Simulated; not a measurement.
# MnNi3 (Pm-3m): a series of runs, part 2 of 2

The steps go on from the part before.

### 5 Relaxation of cell and atoms, PBEsol, collinear spin, ferromagnetic start

Input file input.yaml:

```yaml
crystal:
  lattice:
    - [3.593, 0.0, 0.0]
    - [0.0, 3.593, 0.0]
    - [0.0, 0.0, 3.593]
  atoms:
    - { symbol: Ni, position: [0.5, 0.5, 0.0], spin: 1.0 }
    - { symbol: Ni, position: [0.5, 0.0, 0.5], spin: 1.0 }
    - { symbol: Ni, position: [0.0, 0.5, 0.5], spin: 1.0 }
    - { symbol: Mn, position: [0.0, 0.0, 0.0], spin: 4.0 }
hamiltonian:
  xc: pbesol
  pseudopotentials: { kind: paw }
magnetization:
  spin_polarized: true
kpoints:
  mp_grid: { grid: [7, 7, 7] }
scf:
  occupations: { method: fermi_dirac, width: 0.05 }
output:
  forces: true
  stress: true
  eigenvalues: true
  write_density: true
  write_potential: true
  elf: true
  volumetric_format: npy
relax:
  f_tol: 0.01
  max_steps: 40
  cell: { stress_tol: 0.05 }
```

Potentials or basis: built-in PAW.

Started as:

```sh
$ dft run input.yaml --threads 2 --pin off --max-ram 5632MiB --backend cpu --events-out ev --progress --plain --runs-dir out
```

The log of the run:

```text
Warning: RAYON_NUM_THREADS=2 ignored (pool sized by the plan → 2); use --threads N
Engine: dft, aarch64-unknown-linux-gnu
Pseudopotentials: kind: paw
Pseudopotential: Ni, paw, valence charge 18, recommended cutoff 420 eV (normal), Ni.paw
Pseudopotential: Mn, paw, valence charge 15, recommended cutoff 420 eV (normal), Mn.paw
Functional definition: PBEsol
  exchange = pbesol_x
  correlation = pbesol_c
Crystal: 4 atoms, lattice volume = 46.384 Å³
Basis set: ecut = 420 eV, 925 PW (Γ), exchange–correlation on 50×50×50 points (8 copies of the dense FFT grid, shifted against one another)
Bands: 46, of which v1, the nominal top of the filled ones, is band 35 counted from 1 (34 counted from 0)
Symmetry: 48 space group operations
Space group: Pm-3m (ITA 221), of the structure as read, at distance tolerance 3.6e-5 Å
Magnetic group: BNS 221.92 (UNI 1594), of the structure as read, at distance tolerance 3.6e-5 Å
k-points: 20 of 343
Non-local potential: Ni, projectors of the file, l = 0: 3, l = 1: 2, l = 2: 3, l = 3: 1
Non-local potential: Mn, projectors of the file, l = 0: 3, l = 1: 2, l = 2: 3, l = 3: 1
PAW form: soft (Blöchl's): semilocal exchange-correlation on the pseudo side does not see the compensation charge
PAW frozen core: Ni, regenerated for the run's functional, and the local potential with it (the file was generated under x = pbe(κ = 0.804, μ = 0.2195149727645171), c = pbe(β = 0.06672455060314922))
PAW frozen core: Mn, regenerated for the run's functional, and the local potential with it (the file was generated under x = pbe(κ = 0.804, μ = 0.2195149727645171), c = pbe(β = 0.06672455060314922))
PAW one-centre angular grid: Ni, 590 points (default); XC on 64 Gauss nodes
PAW one-centre angular grid: Mn, 590 points (default); XC on 64 Gauss nodes
Initial density: superposition of atomic densities (chi_scale 0.1, normalization cell)
Starting moments: Σ|m| = 7 μB on 4 of 4 sites
Initial wavefunctions: pseudopotential atomic-orbital guess
Functional: x = pbesol(κ = 0.804, μ = 0.12345679012345678), c = pbesol(β = 0.046)
SCF iter   1: F=—  HF=-21281.680717 eV  |F-HF|=—  |Δ(HF+E_count)|=         —  Δρ=6.01e-2 (↑6.01e-2 ↓5.85e-2)  dr2=3.03e0  dr2_m=3.86e-1  M=5.827 μB ∫|m|=6.082 μB  β_m=0.30  ethr=3.10e-3  ⟨swp⟩=5.3  Hψ=6010  notcnv=0  defer=16
Mixer restart at iter 1: flushing history
preconditioner: auto → Kerker (q_TF=auto, 2.915 Å⁻¹)  [metal: Δε(μ)=0.041 eV  Ē_g=8.814 eV  σ=0.050 eV  W_gap=0.20  n_scr=18 (ndim 8)  ℏωp=33.2 eV  f_vac=0.000  D(μ)=5.01/eV (n_scr^D=80)]
spin=Collinear: Kerker preconditioning applied to the charge; magnetization (m = ρ↑ − ρ↓) channel mixes plain (no charge-response kernel on spin).
SCF iter   2: F=—  HF=-21280.856095 eV  |F-HF|=—  |Δ(HF+E_count)|=   8.25e-1  Δρ=2.42e-2 (↑2.42e-2 ↓2.35e-2)  dr2=3.18e-1  dr2_m=1.26e-1  M=5.714 μB ∫|m|=6.014 μB  β_m=0.32  ethr=3.10e-3  ⟨swp⟩=2.6  Hψ=3073  notcnv=0  defer=148
SCF iter   3: F=—  HF=-21281.942901 eV  |F-HF|=—  |Δ(HF+E_count)|=    1.09e0  Δρ=2.12e-2 (↑1.26e-2 ↓2.12e-2)  dr2=1.29e-1  dr2_m=6.67e-2  M=5.571 μB ∫|m|=5.928 μB  β_m=0.57  ethr=4.61e-4  ⟨swp⟩=3.2  Hψ=2875  notcnv=0  defer=148
SCF iter   4: F=—  HF=-21283.596416 eV  |F-HF|=—  |Δ(HF+E_count)|=         —  Δρ=4.58e-2 (↑1.58e-2 ↓4.58e-2)  dr2=4.09e-1  dr2_m=3.67e-1  M=4.829 μB ∫|m|=5.239 μB  β_m=0.57  ethr=1.87e-4  ⟨swp⟩=2.8  Hψ=3197  notcnv=0  defer=150
Mixer restart at iter 4: flushing history
SCF iter   5: F=—  HF=-21283.857627 eV  |F-HF|=—  |Δ(HF+E_count)|=   2.61e-1  Δρ=1.57e-2 (↑1.57e-2 ↓9.95e-3)  dr2=2.99e-2  dr2_m=5.57e-2  M=4.875 μB ∫|m|=5.294 μB  β_m=0.64  ethr=1.87e-4  ⟨swp⟩=3.1  Hψ=3911  notcnv=0  defer=146
[... 97 lines left out ...]
SCF converged after 11 iterations
Magnetization: 4.5110 μB (36.7555 up, 32.2445 down)
Absolute magnetization: 4.8656 μB (∫|ρ↑−ρ↓|, with the PAW one-centre terms)
Spin contamination: 0.1394 ħ² per cell (⟨S²⟩ above its minimum at these occupations)
Per-site moments (μB) at R_I (Å): [(0.5201534692519193, 1.0218537878226992), (0.5201534692519192, 1.0218537878226992), (0.5201534692519192, 1.0218537878226992), (2.9565962766527827, 1.0218537878226992)]
Free energy (F): -21284.047422 eV
Harris-Foulkes:  -21284.047422 eV  (|F-HF|=3.64e-12)
Internal energy: -21284.013465 eV  (E = F + TS)
E sigma→0 (E₀):  -21284.030443 eV
Entropy (-TS):   -0.033956 eV (-8.489 meV/atom)
Fermi energy:    18.789381 eV
--- Per-component energies (eV) ---
  E_band       = -993.588769
  E_kinetic    = 1155.646340
  E_local      = -11885.202902  (includes V_loc(G=0)·N_el)
  E_nonlocal   = 2150.050141
  E_hartree    = 4962.162181
  E_xc         = -368.654786
  E_vxc        = -476.194599  (∫ρ·V_xc dr)
  E_paw        = -6052.313131  (= ΣΔE_a)
  E_vpaw       = -1862.213676  (= ΣTr[D̂ρ^β])
  E_aug_tail   = 0.001521  (compensation charges beyond the density's cutoff)
  E_ewald      = -11246.464347
  E_core_change = 0.761517  (= ΣΔE_core)
  E_smearing   = -0.033956  (= −TS)
  E_closure    = 0.000000  (closes the sum)
  Σ components = -21284.047422   (vs F -21284.047422, Δ=0.00e0)
--- Forces (eV/Å), atoms counted from 1 ---
  atom   1  Ni    -0.00000000     0.00000000    -0.00000000
  atom   2  Ni    -0.00000000    -0.00000000     0.00000000
  atom   3  Ni    -0.00000000     0.00000000     0.00000000
  atom   4  Mn     0.00000000     0.00000000    -0.00000000
  max |Σ_I F_I| component: 2.97e-29 eV/Å
--- Stress (GPa, compression-positive) ---
        0.026920      -0.000000      -0.000000
       -0.000000       0.026920      -0.000000
       -0.000000      -0.000000       0.026920
  P = ⅓ Tr σ = 0.0269 GPa (0.269 kbar)
--- Band table (eV; the first three rows and the last of 40) ---
  k-point 0 ↑: bands = ["-84.4635", "-84.4274", "-84.4274", "-61.4264", "-45.0515", "-45.0515", "-45.0515", "-44.9712", "-44.9712", "-44.9712", "-44.8874", "-44.8874", "-44.8874", "-30.2934", "-30.2934", "-30.2934", "9.6127", "13.6188", "13.6188", "14.1845", "14.4090", "14.4090", "14.4090", "16.4293", "16.4293", "16.4293", "17.6612", "17.6612", "18.2026", "18.4131", "18.4131", "18.4131", "18.6496", "18.6496", "19.0421", "19.0421", "19.0421", "21.2286", "21.2286", "21.2286", "28.4066", "28.4066", "28.9090", "33.1316", "33.1316", "33.1316"]
  k-point 1 ↑: bands = ["-84.4619", "-84.4289", "-84.4274", "-61.4264", "-45.0471", "-45.0471", "-45.0444", "-44.9724", "-44.9724", "-44.9715", "-44.8950", "-44.8905", "-44.8905", "-30.2957", "-30.2936", "-30.2936", "9.8852", "13.6977", "13.7644", "14.2868", "14.5003", "14.5117", "14.5117", "16.3198", "16.5131", "16.5131", "17.5601", "17.6996", "17.9631", "17.9631", "18.1047", "18.4133", "18.5139", "18.5672", "18.6713", "18.6713", "19.0407", "20.0898", "22.1096", "22.1096", "28.4606", "28.7267", "30.1935", "32.3214", "32.3214", "32.3783"]
  k-point 2 ↑: bands = ["-84.4576", "-84.4332", "-84.4273", "-61.4263", "-45.0357", "-45.0357", "-45.0250", "-44.9763", "-44.9763", "-44.9722", "-44.9154", "-44.8978", "-44.8978", "-30.3008", "-30.2941", "-30.2941", "10.6733", "13.7161", "14.1377", "14.5875", "14.7602", "14.8214", "14.8214", "16.0187", "16.7571", "16.7571", "16.9953", "16.9953", "17.2883", "17.8062", "17.8075", "18.0527", "18.1921", "18.1921", "18.3397", "18.3883", "18.4138", "19.0378", "23.7990", "23.7990", "28.6493", "28.8300", "30.1995", "30.1995", "31.0045", "32.1147"]
  k-point 19 ↓: bands = ["-83.7567", "-83.7549", "-83.7549", "-58.1359", "-44.4031", "-44.4016", "-44.4016", "-44.3818", "-44.2706", "-44.2706", "-44.2696", "-44.1874", "-44.1874", "-27.0806", "-27.0800", "-27.0800", "14.1789", "14.4146", "14.4146", "14.5883", "16.8669", "16.8669", "16.9937", "17.0068", "17.2454", "17.2454", "17.4595", "17.4595", "17.7659", "18.0163", "18.0163", "18.3899", "18.9705", "19.4738", "19.4738", "20.3214", "20.3214", "20.8719", "21.2206", "21.2206", "26.0587", "26.0587", "26.3796", "27.2548", "39.5571", "39.5571"]
--- Relaxed structure (5 steps of the walk, 5 accepted, 1 SCFs on fresh bases) ---
  F+E_penalty+E_count = -21284.04742153 eV   max|allowed force component| = 1.571e-29 eV/Å   (the final SCF, on the basis selected at the relaxed cell)
  cell:  # Å, volume = 42.9971 Å³
    - [3.5033199648513462, -3.9120451995365755e-35, 2.86883314632682e-34]
    - [-1.1936753301150055e-34, 3.5033199648513462, 0.0]
    - [8.004646331359449e-34, 0.0, 3.5033199648513462]
  atoms:
    - { symbol: Ni, position: [0.5, 0.5, 4.187678177115143e-37] }
    - { symbol: Ni, position: [0.5, 9.771249079725893e-37, 0.5] }
    - { symbol: Ni, position: [1.032960617029989e-35, 0.5, 0.5] }
    - { symbol: Mn, position: [-2.7917854511384154e-37, 3.210553269203251e-36, -1.3958927257761455e-37] }
```

rho_z.tsv:

```text
# z_ang	rho[e/angstrom^3]	rho_spin[e/angstrom^3]
# format = dft-planar-average/11
# lattice	3.503319965	-0.000000000	0.000000000
# lattice	-0.000000000	3.503319965	0.000000000
# lattice	0.000000000	0.000000000	3.503319965
# sites	4
# site	28	1.751659982	1.751659982	0.000000000
# site	28	1.751659982	-0.000000000	1.751659982
# site	28	0.000000000	1.751659982	1.751659982
# site	25	-0.000000000	0.000000000	-0.000000000
0.000000	3.416659e0	3.650318e-1
0.145972	2.968167e0	3.249134e-1
0.291943	2.011887e0	2.281884e-1
0.437915	1.166815e0	1.308792e-1
0.583887	6.652177e-1	6.647535e-2
0.729858	4.431170e-1	3.082911e-2
[... 16 lines left out ...]
3.211377	2.011887e0	2.281884e-1
3.357348	2.968167e0	3.249134e-1
```

Wall time 25 s (2 threads of Arm Neoverse V2, shared host); peak memory 0.39 GiB.

What came out:

```yaml
Free_energy: -21284.0474 eV
Relaxed_volume: 10.75 Å³/atom
Relaxed_cell: a = 3.503 Å, b = 3.503 Å, c = 3.503 Å, α = 90.00°, β = 90.00°, γ = 90.00°
Space_group_after_relaxing_to_0.05_Å: Pm-3m (No. 221)
Energy_gained_by_relaxing: 37.1 meV/atom
Ionic_steps: 6
Pressure_after_relaxing: 0.0 GPa
Band_gap_on_the_k_mesh: none (metal or under the smearing width)
Net_moment: 4.51 μB per cell
Absolute_moment: 4.87 μB per cell
Site_moments: Ni +0.52; Mn +2.96 μB
```

The path:
```
step  energy change (eV)  largest force (eV/Å)  volume (Å³)
   1              0.0000                0.0000        46.38
   2             -0.1201                0.0000        44.43
   3             -0.1488                0.0000        42.76
   4             -0.1496                0.0000        43.01
   5             -0.1496                0.0000        43.00
   6             -0.1483                0.0000        43.00
```

Final structure:
```xyz
4
Lattice="3.5033 0.0000 0.0000 0.0000 3.5033 0.0000 0.0000 0.0000 3.5033" Properties=species:S:1:pos:R:3 pbc="T T T"
Ni    1.7517    1.7517    0.0000
Ni    1.7517    0.0000    1.7517
Ni    0.0000    1.7517    1.7517
Mn    0.0000    0.0000    0.0000
```

Caveat: the plane-wave basis is chosen anew once the cell has moved, so the energies of steps on either side of that aren't comparable; the PAW data sets come from PBE, with cores solved anew for the run's functional, which leaves a small shift of forces and pressure.

### 6 Overview

```tsv
task	fixed moment (μB)	cell	k mesh	target pressure (GPa)	pressure (GPa)	moment (μB)
single point	8.8	as given	6 × 6 × 6	-	7.9	8.80
single point	10.5	as given	6 × 6 × 6	-	23.0	10.50
single point	14.0	as given	6 × 6 × 6	-	71.2	14.00
relaxation of cell and atoms	-	relaxed	7 × 7 × 7	0	0.0	4.51
```

Alike in all rows: level PBEsol; potentials or basis built-in PAW; spin collinear, ferromagnetic start; cutoff (eV) 420; smearing fermi-dirac 0.05 eV.

Caveats: the PAW data sets come from PBE, with cores solved anew for the run's functional, which leaves a small shift of forces and pressure; the total moment is fixed, so each spin has its own Fermi level (some runs); the thresholds are loose for stress (some runs); the pressure on the cell as given is tens of GPa (some runs); the plane-wave basis is chosen anew once the cell has moved, so the energies of steps on either side of that aren't comparable (some runs).

Absolute energies hang on the potentials; compare differences alone.
